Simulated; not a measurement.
**Relaxing TaF3**

All numbers below come from DFT PBEsol, scalar-relativistic, plane waves, PAW. (420 eV cutoff, 14×14×14 k-mesh, Gaussian smearing of 0.10 eV, no spin polarisation)

What was changed: biaxial strain in the a-b plane, c and atoms relaxed: +6.0 %.

Spin–orbit coupling is left out, which can shift energies with elements as heavy as these.

Command:

```bash
dft run input.yaml --threads 1 --pin off --max-ram 2560MiB --backend cpu --events-out ev --progress --plain --runs-dir out
```

Input:

```yaml
crystal:
  lattice:
    - [4.32004467, 0.0, 0.0]
    - [0.0, 4.32004467, 0.0]
    - [0.0, 0.0, 3.9287953414]
  atoms:
    - { symbol: Ta, position: [0.0, 0.0, 0.0] }
    - { symbol: F, position: [0.5, 0.0, 0.0] }
    - { symbol: F, position: [0.0, 0.5, 0.0] }
    - { symbol: F, position: [0.0, 0.0, 0.5] }
basis:
  ecutwfc: 420
kpoints:
  mp_grid: { grid: [14, 14, 14] }
hamiltonian:
  xc: pbesol
scf:
  occupations: { method: gaussian, width: 0.1 }
output:
  forces: true
  stress: true
  eigenvalues: true
relax:
  adjacent_minimum: "off"
  f_tol: 0.008
  max_steps: 40
  cell: { stress_tol: 0.015, fix: [a, b, gamma] }
```

F is the free energy. Steps run on the plane waves of an earlier cell, but the last one, and at times one on the way, on a freshly chosen basis, so a repeated geometry can differ a little in energy. The held parts of the cell keep their stress, so P needn't end at zero.

Steps:

| step | F − F(1) (eV) | largest force component (eV/Å) | V (Å³/atom) | P (GPa) |
| --- | --- | --- | --- | --- |
| 1 | 0.0000 | 0.000 | 18.331 | -5.65 |
| 2 | -0.0411 | 0.000 | 18.692 | -8.11 |
| 3 | -0.0422 | 0.000 | 18.786 | -8.68 |
| 4 | -0.0421 | 0.000 | 18.799 | -8.76 |
| 5 | -0.0504 | 0.000 | 18.799 | -8.54 |
| 6 | -0.0502 | 0.000 | 18.824 | -8.67 |
| 7 | -0.0502 | 0.000 | 18.825 | -8.68 |
| 8 | -0.0505 | 0.000 | 18.825 | -8.68 |

Relaxed structure:

```xyz
4
Lattice="4.3200 0.0000 0.0000 0.0000 4.3200 0.0000 0.0000 0.0000 4.0348" Properties=species:S:1:pos:R:3 pbc="T T T"
Ta    0.0000    0.0000    0.0000
F     2.1600    0.0000    0.0000
F     0.0000    2.1600    0.0000
F     0.0000    0.0000    2.0174
```

The structure is tetragonal, space group P4/mmm (No. 123). The conventional cell has a = 4.320 Å, b = 4.320 Å, c = 4.035 Å, α = 90.00°, β = 90.00°, γ = 90.00°. Around Ta (site symmetry 4/mmm) lie 6 F at 2.02 to 2.16 Å. F (site symmetry mmm) has 2 Ta at 2.16 Å as nearest neighbours. F (site symmetry 4/mmm) has 2 Ta at 2.02 Å as nearest neighbours.

The run converged. It took 120 s on 1 thread of Intel(R) Xeon(R) Platinum 8488C (Sapphire Rapids), on a shared host, peak memory 0.77 GiB.